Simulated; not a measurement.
Crystal: TiNi.

```
Ni Ti
1.0
     2.98807    0.00000    0.00000
     0.00000    2.98807    0.00000
     0.00000    0.00000    2.98807
Ni Ti
1 1
Direct
  0.00000 0.00000 0.00000
  0.50000 0.50000 0.50000
```

The cell comes from a database or a generator and needn't be the stable form of this composition.

A run of the program on this cell left the log below. Logs are shortened: lines on timing, memory, paths and dates and some standing lists are left out, and cuts for length are marked.

```text
Warning: RAYON_NUM_THREADS=2 ignored (pool sized by the plan → 2); use --threads N
Engine: dft, x86_64-unknown-linux-gnu
Pseudopotentials: kind: paw
Pseudopotential: Ni, paw, valence charge 18, recommended cutoff 420 eV (normal), Ni.paw
Pseudopotential: Ti, paw, valence charge 12, recommended cutoff 420 eV (normal), Ti.paw
Functional definition: SPW92
  exchange = slater_x
  correlation = pw_c
Crystal: 2 atoms, lattice volume = 26.679 Å³
Basis set: ecut = 420 eV, 485 PW (Γ)
Bands: 20, of which v1, the nominal top of the filled ones, is band 15 counted from 1 (14 counted from 0)
Symmetry: 48 space group operations
Space group: Pm-3m (ITA 221), of the structure as read, at distance tolerance 3.0e-5 Å
Magnetic group: BNS 221.92 (UNI 1594), of the structure as read, at distance tolerance 3.0e-5 Å
k-points: 20 of 343
Non-local potential: Ni, projectors of the file, l = 0: 3, l = 1: 2, l = 2: 3, l = 3: 1
Non-local potential: Ti, projectors of the file, l = 0: 3, l = 1: 2, l = 2: 3, l = 3: 1
PAW form: soft (Blöchl's): semilocal exchange-correlation on the pseudo side does not see the compensation charge
PAW frozen core: Ni, regenerated for the run's functional, and the local potential with it (the file was generated under x = pbe(κ = 0.804, μ = 0.2195149727645171), c = pbe(β = 0.06672455060314922))
PAW frozen core: Ti, regenerated for the run's functional, and the local potential with it (the file was generated under x = pbe(κ = 0.804, μ = 0.2195149727645171), c = pbe(β = 0.06672455060314922))
PAW one-centre angular grid: Ni, 590 points (default); XC on 64 Gauss nodes
PAW one-centre angular grid: Ti, 590 points (default); XC on 64 Gauss nodes
Initial density: superposition of atomic densities (chi_scale 0.1, normalization cell)
Starting moments: Σ|m| = 2 μB on 2 of 2 sites
Initial wavefunctions: pseudopotential atomic-orbital guess
Functional: x = slater, c = lda
SCF 1 converged in 12 iterations: F = -8224.428917 eV  dr2 = 7.26e-12
[... 91 lines left out ...]
  E_smearing   = -0.019271  (= −TS)
  E_closure    = 0.000000  (closes the sum)
  Σ components = -8224.428917   (vs F -8224.428917, Δ=0.00e0)
--- Forces (eV/Å), atoms counted from 1 ---
  atom   1  Ni    -0.00000000    -0.00000000     0.00000000
  atom   2  Ti     0.00000000    -0.00000000    -0.00000000
  max |Σ_I F_I| component: 2.05e-29 eV/Å
--- Stress (GPa, compression-positive) ---
       -8.892740      -0.000000       0.000000
        0.000000      -8.892740       0.000000
        0.000000       0.000000      -8.892740
  P = ⅓ Tr σ = -8.8927 GPa (-88.927 kbar)
--- Band table (eV; the first three rows and the last of 40) ---
  k-point 0 ↑: bands = ["-86.6107", "-47.4257", "-47.4257", "-47.4257", "-40.4475", "-16.8569", "-16.8569", "-16.8569", "8.3062", "12.1973", "12.1973", "14.1008", "14.1008", "14.1008", "16.5506", "16.5506", "18.7088", "18.7088", "18.7088"]
  k-point 1 ↑: bands = ["-86.6105", "-47.4287", "-47.4254", "-47.4254", "-40.4409", "-16.9158", "-16.8526", "-16.8526", "8.7030", "12.3553", "12.3565", "14.0756", "14.0756", "14.1556", "16.3838", "16.6050", "18.2264", "18.2264", "18.6430"]
  k-point 2 ↑: bands = ["-86.6102", "-47.4354", "-47.4249", "-47.4249", "-40.4261", "-17.0462", "-16.8429", "-16.8429", "9.8089", "12.6553", "12.7818", "14.0287", "14.0287", "14.2852", "15.9371", "16.4707", "17.3721", "17.3721", "18.4887"]
  k-point 19 ↓: bands = ["-86.6083", "-47.4369", "-47.4369", "-47.4369", "-40.3581", "-17.0755", "-17.0749", "-17.0749", "13.1223", "13.2712", "13.2712", "13.8146", "13.8826", "13.8826", "15.0742", "15.0742", "18.9514", "18.9514", "22.1331"]
--- Elastic constants: 2 strain directions × 2 members + reference (group order 48) ---
  dense FFT box of the reference and of every strained cell: 24×24×24
  strains applied: 11, 23; error gains: componentwise 1.00 (the most a stress slope's error grows in a printed constant), spectral 1.73 (1 for all six strains in a standard setting)
  C = ∂σ_k/∂η_j (tension-positive GPa; Voigt order 11 22 33 23 13 12):
       215.732    120.760    120.760     -0.000     -0.000     -0.000
       120.760    215.732    120.760     -0.000     -0.000     -0.000
       120.760    120.760    215.732     -0.000     -0.000     -0.000
        -0.000     -0.000     -0.000     43.588      0.000      0.000
        -0.000     -0.000      0.000      0.000     43.588      0.000
         0.000     -0.000     -0.000      0.000      0.000     43.588
  reference stress σ⁰ (GPa):      8.893      8.893      8.893     -0.000     -0.000      0.000
  C* (energy form; C + prestress term) asymmetry max|C*_kj − C*_jk| = 5.684e-14 GPa — a small one proves nothing (zero by symmetry where the batch's group is 432, −43m or m−3m); a large one is finite-difference/SCF noise where every solve meets its electron count
  moduli (Voigt/Reuss/Hill, GPa): K = 152.42/152.42/152.42   G = 45.15/45.07/45.11   E = 123.17   ν = 0.365
  mechanically stable: yes (min eigenvalue of sym C = 43.59 GPa)
  strain η (Voigt 11):  stress-route row diagonal C_11 = 215.73 GPa, energy-path curvature d²(F+E_count+ΔE)/dδ²/Ω₀ = 215.88 GPa
         δ    σ_11 (GPa)             F (eV)   n_scf  n_hpsi   n_pw
    -2.000e-3       8.4593       -8224.4318025      11   16851    528
     2.000e-3       9.3222       -8224.4258749       8   12614    532
  strain η (Voigt 23):  stress-route row diagonal C_44 = 43.59 GPa, energy-path curvature d²(F+E_count+ΔE)/dδ²/Ω₀ = 39.55 GPa
         δ    σ_23 (GPa)             F (eV)   n_scf  n_hpsi   n_pw
    -2.000e-3      -0.0872       -8224.4288972       9   21448    528
     2.000e-3       0.0872       -8224.4288972       7   18674    528
```

**Question.** What input gives this log?

**Answer.** Elastic constants with LDA, collinear spin, ferromagnetic start. The files as run (others can give the same):

input.yaml
```yaml
crystal:
  lattice:
    - [2.98806613, 0.0, 0.0]
    - [0.0, 2.98806613, 0.0]
    - [0.0, 0.0, 2.98806613]
  atoms:
    - { symbol: Ni, position: [0.0, 0.0, 0.0], spin: 1.0 }
    - { symbol: Ti, position: [0.5, 0.5, 0.5], spin: 1.0 }
hamiltonian:
  xc: lda
  pseudopotentials: { kind: paw }
magnetization:
  spin_polarized: true
kpoints:
  mp_grid: { grid: [7, 7, 7] }
scf:
  occupations: { method: fermi_dirac, width: 0.05 }
output:
  forces: true
  stress: true
elastic:
  mode: clamped_ion
  stencil: two_point
```

Potentials or basis: built-in PAW.
Command:
```console
$ dft run input.yaml --threads 2 --pin off --max-ram 5632MiB --backend cpu --events-out ev --progress --plain --runs-dir out
```

Caveat: the cell is more than 3 GPa from zero pressure, which shifts response properties; elastic constants of metals need much finer meshes, so these are rough; the PAW data sets come from PBE, with cores solved anew for the run's functional, which leaves a small shift of forces and pressure.

Time and hardware: the LDA elastic-constant run behind this (2 atoms in its input) needed 6.7 s (wall time) on 2 threads of Intel Xeon Platinum 8488C (Sapphire Rapids), with a peak memory of 0.42 GiB. The host was shared with other jobs. The program was a development build.
